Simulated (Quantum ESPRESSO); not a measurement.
Crystal: TaRu.

```
Ta Ru
1.0
     3.18700    0.00000    0.00000
     0.00000    3.18700    0.00000
     0.00000    0.00000    3.18700
Ta Ru
1 1
Direct
  0.50000 0.50000 0.50000
  0.00000 0.00000 0.00000
```

| Property | Result |
| --- | --- |
| Program | Quantum ESPRESSO 7.5 |
| Task | phonons |
| Functional | PBE |
| Dispersion | D2 |
| Potentials or basis | GBRV 1.5 PBE |
| Cutoff | 762 eV |
| Density cutoff | 6095 eV |
| k mesh | 7 × 7 × 7 |
| Occupations | cold, width 0.2 eV |
| Spin | no spin polarisation |
| Mixing beta | 0.5 |
| Most SCF iterations | 120 |
| SCF threshold | 4e-10 Ry |

The cell and the atoms were relaxed first, to 15.36 Å³/atom (a = 3.132 Å, b = 3.132 Å, c = 3.132 Å, α = 90.00°, β = 90.00°, γ = 90.00°), and the response was taken there.

Where do the zone-centre optical modes lie?

T1u at 150 cm⁻¹ (IR).

Optical modes at Γ, degenerate ones joined:
```
cm⁻¹  components  symmetry  active in
 150           3       T1u         IR
```

Caveat: the mesh is thin for the phonons of a metal; pairwise dispersion overbinds metals, which lowers pressure and volume.

Run time: the PBE+D2 phonon run behind this needed 5.5 min of wall time on one thread of Arm Neoverse V1. The host was shared with other jobs.
